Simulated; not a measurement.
The calculation used an electronic-structure code, DFT PBE, scalar-relativistic, plane waves, PAW. Settings: cutoff 420 eV, Γ-centred meshes spaced at most about 0.3 Å⁻¹, and about 0.25 Å⁻¹ or finer for metals (2π included), Gaussian smearing. No spin polarisation.

These are static total energies at zero pressure.

Two forms of CdSe2 were relaxed alike.

A.

Space group I4_1/amd:1 (No. 141). a = 3.824 Å, b = 3.824 Å, c = 20.144 Å, α = 90.00°, β = 90.00°, γ = 90.00°
```tsv
atom	site	symmetry	x	y	z
Cd	4a	-4m2	0.0000	0.0000	0.0000
Se	8e	2mm.	0.0000	0.0000	0.4352
```

B.

Space group R3m:H (No. 160). a = 4.296 Å, b = 4.296 Å, c = 15.401 Å, α = 90.00°, β = 90.00°, γ = 120.00°
| atom | site | symmetry | x | y | z |
| --- | --- | --- | --- | --- | --- |
| Cd | 3a | 3m | 0.6667 | 0.3333 | 0.3332 |
| Se | 3a | 3m | 0.0000 | 0.0000 | 0.2470 |
| Se | 3a | 3m | 0.3333 | 0.6667 | 0.0866 |

**Question.** Which would you expect to be lower, and how large is the difference?

**Answer.** B is lower, by 83 meV/atom. A has space group I4_1/amd (No. 141), 24.5 Å³/atom and no gap on its mesh; B has space group R3m (No. 160), 27.3 Å³/atom and no gap. Counting Se atoms around Cd (those within 1.25 times the shortest such distance or 1.15 times the sum of covalent radii), A has Cd 8 and B has Cd 6. A holds Se–Se pairs (shortest 2.61 Å); in B the shortest Se–Se distance is 2.66 Å, near bonding range too. In A, around Cd lie 8 Se at 3.00 Å; Se is surrounded by 1 Se at 2.61 Å, 4 Cd at 3.00 Å and 2 Se at 3.09 Å. In B, Cd has 6 Se at 2.81–2.82 Å; around Se on its first site lie 1 Se at 2.66 Å and 3 Cd at 2.81 Å; around Se on its second site lie 1 Se at 2.66 Å and 3 Cd at 2.82 Å. Both come from invented guesses. The lowest form computed isn't among them: it has the pyrite type, space group Pa-3 (No. 205), 25.5 Å³/atom, is reached from a Materials Project cell and lies 275 meV/atom below the best shown.

No dispersion correction is applied, so the spacing and binding between layers, chains or molecules are poorly described (I4_1/amd, R3m), and this can change margins and order among such cells. Cells relaxed within their symmetry can be saddle points. Some types were kept out of the candidates beforehand, so the set may lack a known form.
